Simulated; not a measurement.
Geometry optimisation: input, command and trajectory.

```yaml
crystal:
  lattice:
    - [6.1337245667, 3.5413075297, 2.2997269457]
    - [-6.1337245667, 3.5413075297, 2.2997269457]
    - [0.0, -7.0826150594, 2.2997269457]
  atoms:
    - { symbol: Si, position: [0.2104132401, 0.7283184651, 0.9374016119] }
    - { symbol: Si, position: [0.7283184651, 0.9374016119, 0.2104132401] }
    - { symbol: Si, position: [0.7895867599, 0.2716815349, 0.0625983881] }
    - { symbol: Si, position: [0.2716815349, 0.0625983881, 0.7895867599] }
    - { symbol: Si, position: [0.9374016119, 0.2104132401, 0.7283184651] }
    - { symbol: Si, position: [0.0625983881, 0.7895867599, 0.2716815349] }
    - { symbol: O, position: [0.5411315467, 0.2284760691, 0.9821681833] }
    - { symbol: O, position: [0.8416582341, 0.1593786811, 0.2038778954] }
    - { symbol: O, position: [0.0178318167, 0.4588684533, 0.7715239309] }
    - { symbol: O, position: [0.4588684533, 0.7715239309, 0.0178318167] }
    - { symbol: O, position: [0.7961221046, 0.1583417659, 0.8406213189] }
    - { symbol: O, position: [0.8406213189, 0.7961221046, 0.1583417659] }
    - { symbol: O, position: [0.1593786811, 0.2038778954, 0.8416582341] }
    - { symbol: O, position: [0.1583417659, 0.8406213189, 0.7961221046] }
    - { symbol: O, position: [0.2038778954, 0.8416582341, 0.1593786811] }
    - { symbol: O, position: [0.7715239309, 0.0178318167, 0.4588684533] }
    - { symbol: O, position: [0.2284760691, 0.9821681833, 0.5411315467] }
    - { symbol: O, position: [0.9821681833, 0.5411315467, 0.2284760691] }
basis:
  ecutwfc: 420
kpoints:
  mp_grid: { grid: [6, 6, 6] }
hamiltonian:
  xc: lda
scf:
  occupations: { method: gaussian, width: 0.02 }
output:
  forces: true
  stress: true
  eigenvalues: true
relax:
  adjacent_minimum: "off"
  f_tol: 0.01
  max_steps: 30
  cell: { stress_tol: 0.1, fix: [volume] }
```

```bash
dft run input.yaml --threads 4 --pin off --max-ram 10240MiB --backend cpu --events-out ev --progress --plain --runs-dir out
```

Theory: DFT LDA, scalar-relativistic, plane waves, PAW.

The volume is held at 0.94 times that of the relaxed cell.

Of 7 frames 6 are shown, positions in Å and forces in eV/Å; the SCF threshold varies from step to step. Steps run on the plane waves of an earlier cell, with a Pulay correction in the pressure. The basis is chosen afresh for the last frame, the zero of the energies, and at times for earlier ones too; energy and pressure can step there, also at an unchanged geometry. Where two frames share a geometry here, they differ by under 2 meV/atom and 0.3 GPa.

```xyz
18
Lattice="6.1337 3.5413 2.2997 -6.1337 3.5413 2.2997 0.0000 -7.0826 2.2997" Properties=species:S:1:pos:R:3:forces:R:3 pbc="T T T" step=1 free_energy_over_end_meV_per_atom=7.64 pressure_GPa=5.00
Si   -3.1767   -3.3149    4.3146   -0.0190    0.0172   -0.0193
Si   -1.2825    4.4086    4.3146    0.0244    0.0079   -0.0193
Si    3.1767    3.3149    2.5846    0.0190   -0.0172    0.0193
Si    1.2825   -4.4086    2.5846   -0.0244   -0.0079    0.0193
Si    4.4591   -1.0936    4.3146   -0.0054   -0.0250   -0.0193
Si   -4.4591    1.0936    2.5846    0.0054    0.0250    0.0193
O     1.9177   -4.2309    4.0286   -0.2082   -0.1179    0.2360
O     4.1849    2.1010    2.7710    0.1387   -0.0251    0.3428
O    -2.7052   -3.7763    2.8706   -0.2062    0.1213   -0.2360
O    -1.9177    4.2309    2.8706    0.2082    0.1179   -0.2360
O     3.9120   -2.5737    4.1282    0.0476   -0.1326   -0.3428
O     0.2729    4.6747    4.1282    0.0911    0.1076   -0.3428
O    -0.2729   -4.6747    2.7710   -0.0911   -0.1076    0.3428
O    -4.1849   -2.1010    4.1282   -0.1387    0.0251   -0.3428
O    -3.9120    2.5737    2.7710   -0.0476    0.1326    0.3428
O     4.6229   -0.4546    2.8706   -0.0019   -0.2392   -0.2360
O    -4.6229    0.4546    4.0286    0.0019    0.2392    0.2360
O     2.7052    3.7763    4.0286    0.2062   -0.1213    0.2360
18
Lattice="6.1426 3.5464 2.2931 -6.1426 3.5464 2.2931 0.0000 -7.0929 2.2931" Properties=species:S:1:pos:R:3:forces:R:3 pbc="T T T" step=2 free_energy_over_end_meV_per_atom=4.38 pressure_GPa=3.81
Si   -3.1853   -3.3098    4.2899   -0.0124    0.0043   -0.0038
Si   -1.2737    4.4134    4.2899    0.0099    0.0086   -0.0038
Si    3.1853    3.3098    2.5893    0.0124   -0.0043    0.0038
Si    1.2737   -4.4134    2.5893   -0.0099   -0.0086    0.0038
Si    4.4590   -1.1036    4.2899    0.0024   -0.0129   -0.0038
Si   -4.4590    1.1036    2.5893   -0.0024    0.0129    0.0038
O     1.9144   -4.2469    4.0367   -0.1798   -0.1277    0.1774
O     4.2004    2.0952    2.7691    0.0695    0.0078    0.2683
O    -2.7207   -3.7814    2.8425   -0.2005    0.0919   -0.1774
O    -1.9144    4.2469    2.8425    0.1798    0.1277   -0.1774
O     3.9147   -2.5901    4.1101    0.0415   -0.0562   -0.2683
O     0.2857    4.6853    4.1101    0.0279    0.0641   -0.2683
O    -0.2857   -4.6853    2.7691   -0.0279   -0.0641    0.2683
O    -4.2004   -2.0952    4.1101   -0.0695   -0.0078   -0.2683
O    -3.9147    2.5901    2.7691   -0.0415    0.0562    0.2683
O     4.6351   -0.4655    2.8425    0.0207   -0.2196   -0.1774
O    -4.6351    0.4655    4.0367   -0.0207    0.2196    0.1774
O     2.7207    3.7814    4.0367    0.2005   -0.0919    0.1774
18
Lattice="6.1645 3.5591 2.2769 -6.1645 3.5591 2.2769 0.0000 -7.1181 2.2769" Properties=species:S:1:pos:R:3:forces:R:3 pbc="T T T" step=3 free_energy_over_end_meV_per_atom=2.03 pressure_GPa=0.27
Si   -3.2102   -3.2955    4.2235    0.3090   -0.3882    0.3597
Si   -1.2489    4.4278    4.2235   -0.4907   -0.0735    0.3597
Si    3.2102    3.2955    2.6071   -0.3090    0.3882   -0.3597
Si    1.2489   -4.4278    2.6071    0.4907    0.0735   -0.3597
Si    4.4590   -1.1324    4.2235    0.1817    0.4617    0.3597
Si   -4.4590    1.1324    2.6071   -0.1817   -0.4617   -0.3597
O     1.8988   -4.2969    4.0642    0.2207    0.0154    0.1659
O     4.2358    2.0892    2.7699    0.2964   -0.4994   -0.0814
O    -2.7718   -3.7929    2.7663    0.1237   -0.1834   -0.1659
O    -1.8988    4.2969    2.7663   -0.2207   -0.0154   -0.1659
O     3.9272   -2.6237    4.0607   -0.2843   -0.5064    0.0814
O     0.3086    4.7129    4.0607    0.5807    0.0070    0.0814
O    -0.3086   -4.7129    2.7699   -0.5807   -0.0070   -0.0814
O    -4.2358   -2.0892    4.0607   -0.2964    0.4994    0.0814
O    -3.9272    2.6237    2.7699    0.2843    0.5064   -0.0814
O     4.6707   -0.5040    2.7663    0.0970    0.1988   -0.1659
O    -4.6707    0.5040    4.0642   -0.0970   -0.1988    0.1659
O     2.7718    3.7929    4.0642   -0.1237    0.1834    0.1659
18
Lattice="6.1617 3.5575 2.2789 -6.1617 3.5575 2.2789 0.0000 -7.1150 2.2789" Properties=species:S:1:pos:R:3:forces:R:3 pbc="T T T" step=4 free_energy_over_end_meV_per_atom=0.16 pressure_GPa=0.35
Si   -3.2007   -3.3012    4.2383   -0.0443    0.0063    0.0093
Si   -1.2586    4.4225    4.2383    0.0276    0.0352    0.0093
Si    3.2007    3.3012    2.5983    0.0443   -0.0063   -0.0093
Si    1.2586   -4.4225    2.5983   -0.0276   -0.0352   -0.0093
Si    4.4593   -1.1212    4.2383    0.0167   -0.0416    0.0093
Si   -4.4593    1.1212    2.5983   -0.0167    0.0416   -0.0093
O     1.9001   -4.2995    4.0638    0.0160   -0.0071   -0.0025
O     4.2288    2.0803    2.7741   -0.0121   -0.0177   -0.0046
O    -2.7734   -3.7953    2.7728    0.0019   -0.0173    0.0025
O    -1.9001    4.2995    2.7728   -0.0160    0.0071    0.0025
O     3.9160   -2.6221    4.0624   -0.0214    0.0016    0.0046
O     0.3128    4.7024    4.0624    0.0093   -0.0193    0.0046
O    -0.3128   -4.7024    2.7741   -0.0093    0.0193   -0.0046
O    -4.2288   -2.0803    4.0624    0.0121    0.0177    0.0046
O    -3.9160    2.6221    2.7741    0.0214   -0.0016   -0.0046
O     4.6735   -0.5042    2.7728    0.0141    0.0103    0.0025
O    -4.6735    0.5042    4.0638   -0.0141   -0.0103   -0.0025
O     2.7734    3.7953    4.0638   -0.0019    0.0173   -0.0025
18
Lattice="6.1638 3.5586 2.2774 -6.1638 3.5586 2.2774 0.0000 -7.1173 2.2774" Properties=species:S:1:pos:R:3:forces:R:3 pbc="T T T" step=5 free_energy_over_end_meV_per_atom=0.09 pressure_GPa=0.35
Si   -3.2064   -3.3037    4.2386   -0.0070    0.0022    0.0029
Si   -1.2579    4.4287    4.2386    0.0054    0.0050    0.0029
Si    3.2064    3.3037    2.5935    0.0070   -0.0022   -0.0029
Si    1.2579   -4.4287    2.5935   -0.0054   -0.0050   -0.0029
Si    4.4643   -1.1249    4.2386    0.0016   -0.0071    0.0029
Si   -4.4643    1.1249    2.5935   -0.0016    0.0071   -0.0029
O     1.9098   -4.3052    4.0545    0.0105   -0.0062   -0.0020
O     4.2340    2.0841    2.7796   -0.0057   -0.0084    0.0004
O    -2.7735   -3.8066    2.7776   -0.0001   -0.0122    0.0020
O    -1.9098    4.3052    2.7776   -0.0105    0.0062    0.0020
O     3.9219   -2.6247    4.0525   -0.0101    0.0007   -0.0004
O     0.3121    4.7088    4.0525    0.0045   -0.0091   -0.0004
O    -0.3121   -4.7088    2.7796   -0.0045    0.0091    0.0004
O    -4.2340   -2.0841    4.0525    0.0057    0.0084   -0.0004
O    -3.9219    2.6247    2.7796    0.0101   -0.0007    0.0004
O     4.6833   -0.4987    2.7776    0.0106    0.0060    0.0020
O    -4.6833    0.4987    4.0545   -0.0106   -0.0060   -0.0020
O     2.7735    3.8066    4.0545    0.0001    0.0122   -0.0020
18
Lattice="6.1650 3.5594 2.2765 -6.1650 3.5594 2.2765 0.0000 -7.1187 2.2765" Properties=species:S:1:pos:R:3:forces:R:3 pbc="T T T" step=7 free_energy_over_end_meV_per_atom=0.00 pressure_GPa=0.35
Si   -3.2101   -3.3055    4.2395   -0.0027   -0.0004    0.0011
Si   -1.2576    4.4327    4.2395    0.0010    0.0025    0.0011
Si    3.2101    3.3055    2.5899    0.0027    0.0004   -0.0011
Si    1.2576   -4.4327    2.5899   -0.0010   -0.0025   -0.0011
Si    4.4677   -1.1273    4.2395    0.0017   -0.0021    0.0011
Si   -4.4677    1.1273    2.5899   -0.0017    0.0021   -0.0011
O     1.9176   -4.3105    4.0474    0.0007    0.0003    0.0003
O     4.2374    2.0866    2.7846   -0.0015   -0.0007    0.0011
O    -2.7742   -3.8159    2.7821    0.0006   -0.0005   -0.0003
O    -1.9176    4.3105    2.7821   -0.0007   -0.0003   -0.0003
O     3.9258   -2.6264    4.0449   -0.0013    0.0009   -0.0011
O     0.3116    4.7130    4.0449   -0.0002   -0.0016   -0.0011
O    -0.3116   -4.7130    2.7846    0.0002    0.0016    0.0011
O    -4.2374   -2.0866    4.0449    0.0015    0.0007   -0.0011
O    -3.9258    2.6264    2.7846    0.0013   -0.0009    0.0011
O     4.6917   -0.4946    2.7821    0.0001    0.0008   -0.0003
O    -4.6917    0.4946    4.0474   -0.0001   -0.0008    0.0003
O     2.7742    3.8159    4.0474   -0.0006    0.0005    0.0003
```

The run took 47 s on 4 threads of Intel(R) Xeon(R) 6975P-C (Granite Rapids), on a shared host, peak memory 1.1 GiB.